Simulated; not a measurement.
Geometry optimisation: input, command and trajectory.

```yaml
crystal:
  lattice:
    - [6.1357315305, 0.0, 0.0]
    - [0.0, 6.1357315305, 0.0]
    - [0.0, 0.0, 6.1357315305]
  atoms:
    - { symbol: Si, position: [0.0, 0.0, 0.0] }
    - { symbol: Si, position: [0.5, 0.5, 0.5] }
    - { symbol: F, position: [0.348696783, 0.651303217, 0.348696783] }
    - { symbol: F, position: [0.151303217, 0.151303217, 0.151303217] }
    - { symbol: F, position: [0.348696783, 0.348696783, 0.651303217] }
    - { symbol: F, position: [0.651303217, 0.348696783, 0.348696783] }
    - { symbol: F, position: [0.848696783, 0.151303217, 0.848696783] }
    - { symbol: F, position: [0.651303217, 0.651303217, 0.651303217] }
    - { symbol: F, position: [0.848696783, 0.848696783, 0.151303217] }
    - { symbol: F, position: [0.151303217, 0.848696783, 0.848696783] }
basis:
  ecutwfc: 420
kpoints:
  mp_grid: { grid: [4, 4, 4] }
hamiltonian:
  xc: pbe
scf:
  occupations: { method: gaussian, width: 0.02 }
output:
  forces: true
  stress: true
  eigenvalues: true
relax:
  adjacent_minimum: "off"
  f_tol: 0.008
  max_steps: 40
```

```bash
dft run input.yaml --threads 1 --pin off --max-ram 2560MiB --backend cpu --events-out ev --progress --plain --runs-dir out
```

All numbers below come from DFT PBE, scalar-relativistic, plane waves, PAW.

Of 4 frames 4 are shown, positions in Å and forces in eV/Å; the SCF threshold varies from step to step.

```xyz
10
Lattice="6.1357 0.0000 0.0000 0.0000 6.1357 0.0000 0.0000 0.0000 6.1357" Properties=species:S:1:pos:R:3:forces:R:3 pbc="T T T" step=1 free_energy_over_end_meV_per_atom=13.74
Si    0.0000    0.0000    0.0000    0.0000    0.0000    0.0000
Si    3.0679    3.0679    3.0679    0.0000    0.0000    0.0000
F     2.1395    3.9962    2.1395    0.6307   -0.6307    0.6307
F     0.9284    0.9284    0.9284   -0.6307   -0.6307   -0.6307
F     2.1395    2.1395    3.9962    0.6307    0.6307   -0.6307
F     3.9962    2.1395    2.1395   -0.6307    0.6307    0.6307
F     5.2074    0.9284    5.2074    0.6307   -0.6307    0.6307
F     3.9962    3.9962    3.9962   -0.6307   -0.6307   -0.6307
F     5.2074    5.2074    0.9284    0.6307    0.6307   -0.6307
F     0.9284    5.2074    5.2074   -0.6307    0.6307    0.6307
10
Lattice="6.1357 0.0000 0.0000 0.0000 6.1357 0.0000 0.0000 0.0000 6.1357" Properties=species:S:1:pos:R:3:forces:R:3 pbc="T T T" step=2 free_energy_over_end_meV_per_atom=4.78
Si    0.0000    0.0000    0.0000    0.0000    0.0000    0.0000
Si    3.0679    3.0679    3.0679    0.0000    0.0000    0.0000
F     2.1469    3.9889    2.1469    0.3812   -0.3812    0.3812
F     0.9210    0.9210    0.9210   -0.3812   -0.3812   -0.3812
F     2.1469    2.1469    3.9889    0.3812    0.3812   -0.3812
F     3.9889    2.1469    2.1469   -0.3812    0.3812    0.3812
F     5.2147    0.9210    5.2147    0.3812   -0.3812    0.3812
F     3.9889    3.9889    3.9889   -0.3812   -0.3812   -0.3812
F     5.2147    5.2147    0.9210    0.3812    0.3812   -0.3812
F     0.9210    5.2147    5.2147   -0.3812    0.3812    0.3812
10
Lattice="6.1357 0.0000 0.0000 0.0000 6.1357 0.0000 0.0000 0.0000 6.1357" Properties=species:S:1:pos:R:3:forces:R:3 pbc="T T T" step=3 free_energy_over_end_meV_per_atom=0.02
Si    0.0000    0.0000    0.0000    0.0000    0.0000    0.0000
Si    3.0679    3.0679    3.0679    0.0000    0.0000    0.0000
F     2.1578    3.9779    2.1578   -0.0279    0.0279   -0.0279
F     0.9100    0.9100    0.9100    0.0279    0.0279    0.0279
F     2.1578    2.1578    3.9779   -0.0279   -0.0279    0.0279
F     3.9779    2.1578    2.1578    0.0279   -0.0279   -0.0279
F     5.2257    0.9100    5.2257   -0.0279    0.0279   -0.0279
F     3.9779    3.9779    3.9779    0.0279    0.0279    0.0279
F     5.2257    5.2257    0.9100   -0.0279   -0.0279    0.0279
F     0.9100    5.2257    5.2257    0.0279   -0.0279   -0.0279
10
Lattice="6.1357 0.0000 0.0000 0.0000 6.1357 0.0000 0.0000 0.0000 6.1357" Properties=species:S:1:pos:R:3:forces:R:3 pbc="T T T" step=4 free_energy_over_end_meV_per_atom=0.00
Si    0.0000    0.0000    0.0000    0.0000    0.0000    0.0000
Si    3.0679    3.0679    3.0679    0.0000    0.0000    0.0000
F     2.1570    3.9787    2.1570    0.0038   -0.0038    0.0038
F     0.9108    0.9108    0.9108   -0.0038   -0.0038   -0.0038
F     2.1570    2.1570    3.9787    0.0038    0.0038   -0.0038
F     3.9787    2.1570    2.1570   -0.0038    0.0038    0.0038
F     5.2249    0.9108    5.2249    0.0038   -0.0038    0.0038
F     3.9787    3.9787    3.9787   -0.0038   -0.0038   -0.0038
F     5.2249    5.2249    0.9108    0.0038    0.0038   -0.0038
F     0.9108    5.2249    5.2249   -0.0038    0.0038    0.0038
```

The run took 28 s on 1 thread of Arm Neoverse V2 (shared host), peak memory 0.39 GiB.

The cell holds molecules, and where no dispersion correction was added their binding is poorly described.